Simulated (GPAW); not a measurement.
Crystal: Te.

```
CELL_PARAMETERS angstrom
4.45400 0.00000 0.00000
-2.22700 3.85728 0.00000
0.00000 0.00000 5.92400
ATOMIC_POSITIONS crystal
Te 0.73100 0.73100 0.00000
Te 0.00000 0.26900 0.66667
Te 0.26900 0.00000 0.33333
```

| Quantity | Value |
| --- | --- |
| Program | GPAW 26.7.0 |
| Task | relaxation of cell and atoms |
| Functional | BLYP |
| Potentials or basis | PAW data sets generated in the run's folder for this functional |
| Cutoff | 600 eV |
| Basis | pw |
| k mesh | 7 × 7 × 5 |
| Occupations | fermi-dirac, width 0.05 eV |
| Spin | no spin polarisation |

At the start: pressure 4.7 GPa; volume 33.93 Å³/atom.

Problem. How do energy, volume and symmetry change on relaxing?

Solution. Over 15 steps the energy falls by 90.5 meV/atom and the volume is 46.15 Å³/atom (+36.0 %); space group P3_121 (No. 152, to 0.05 Å).

Step by step:
```csv
step,energy change (eV),largest force (eV/Å),pressure (GPa),volume (Å³)
1,0.0000,0.1820,4.74,101.78
2,-0.0407,0.0953,3.88,103.25
3,-0.1360,0.2333,0.60,110.49
4,-0.1422,0.2690,0.19,111.85
5,-0.1549,0.3074,-0.36,114.40
6,-0.1801,0.3220,-0.86,118.75
7,-0.2295,0.1846,-0.83,127.67
8,-0.2398,0.1786,0.05,134.91
9,-0.2451,0.0148,-0.27,131.09
10,-0.2470,0.0283,-0.18,130.52
11,-0.2541,0.0987,0.33,127.89
12,-0.2565,0.1052,0.39,128.15
13,-0.2667,0.0750,0.38,131.90
14,-0.2700,0.0299,0.21,135.24
15,-0.2714,0.0061,0.06,138.45
```

Final structure:
```cif
data_structure
_symmetry_space_group_name_H-M 'P 1'
_symmetry_Int_Tables_number 1
_cell_length_a 5.2120
_cell_length_b 5.2120
_cell_length_c 5.8852
_cell_angle_alpha 90.000
_cell_angle_beta 90.000
_cell_angle_gamma 120.000
_cell_volume 138.45
loop_
_atom_site_label
_atom_site_type_symbol
_atom_site_fract_x
_atom_site_fract_y
_atom_site_fract_z
_atom_site_occupancy
Te1 Te 0.77476 0.77476 0.00000 1
Te2 Te 0.00000 0.22524 0.66667 1
Te3 Te 0.22524 0.00000 0.33333 1
```

Caveat: the real-space grid changes only in steps as the cell moves; the volume moved by over 15 % at a fixed basis, so the end points are rough; the volume moved by +36 % from the deposited cell, more than functionals usually miss.

Timing: the BLYP cell relaxation behind this (3 atoms in its input) took 18 min of wall time on one thread of Arm Neoverse V2. The host was shared with other jobs, which can slow a run.
